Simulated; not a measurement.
## Lattice dynamics at Γ of YOF (R-3m)

Perturbation theory with PBEsol on the PBEsol cell, ground state and force constants on a 6×6×6 mesh. The values are computed, spin-unpolarised, and not measurements.

The symmetry is R-3m (No. 166, trigonal); conventional cell a = 3.774 Å, c = 18.820 Å, 12.90 Å³ an atom. Y is surrounded by 4 O at 2.25 Å and 4 F at 2.42 Å; O is surrounded by 4 Y at 2.25 Å; F is surrounded by 4 Y at 2.42 Å.

```
Y O F
1.0
     1.88704    1.08948    6.27334
    -1.88704    1.08948    6.27334
     0.00000   -2.17897    6.27334
Y O F
2 2 2
Direct
  0.74127 0.74127 0.74127
  0.25873 0.25873 0.25873
  0.62153 0.62153 0.62153
  0.37847 0.37847 0.37847
  0.13015 0.13015 0.13015
  0.86985 0.86985 0.86985
```

Optical modes without the longitudinal term:
```csv
ω (cm⁻¹),degeneracy,"IR intensity, summed over the level ((D/Å)²/amu)"
135,2,0.00
227,2,27.07
233,1,0.00
239,1,17.89
301,2,0.00
353,1,0.00
412,2,30.32
460,2,0.00
470,1,0.00
482,1,5.42
```

All optical modes at Γ are real, from 135 to 482 cm⁻¹ without the longitudinal term; this says nothing of other wave vectors. With the long-range field the highest mode reaches 592 cm⁻¹. Of the real levels 4 are infrared active, the strongest at 412 cm⁻¹.

The electronic dielectric tensor ε∞ is 3.57 along x and y, 3.31 along z. With the ions relaxed, ε⁰ is 13.3 along x and y, 12.6 along z. Born charges, averaged over directions: Y +3.69, O -2.23, F -1.46 e.

For comparison, on the r2SCAN cell the mean ε∞ is 3.24 with r2SCAN (ground state on 6×6×6; least gap 5.49 eV).

Cost: 7 timed runs behind this took 4.1 s to 1.9 min of wall time each (median 17 s), on 4 threads of Arm Neoverse V2. For example: PBE band structure (6 atoms), 4.1 s; r2SCAN single point (6 atoms), 6.7 s; PBEsol relaxation (6 atoms), 13 s; PBE relaxation (6 atoms), 17 s; r2SCAN relaxation (6 atoms), 33 s; PBEsol phonon run, 71 s. This isn't a like-for-like benchmark. The hosts were shared, and the program was a development build.
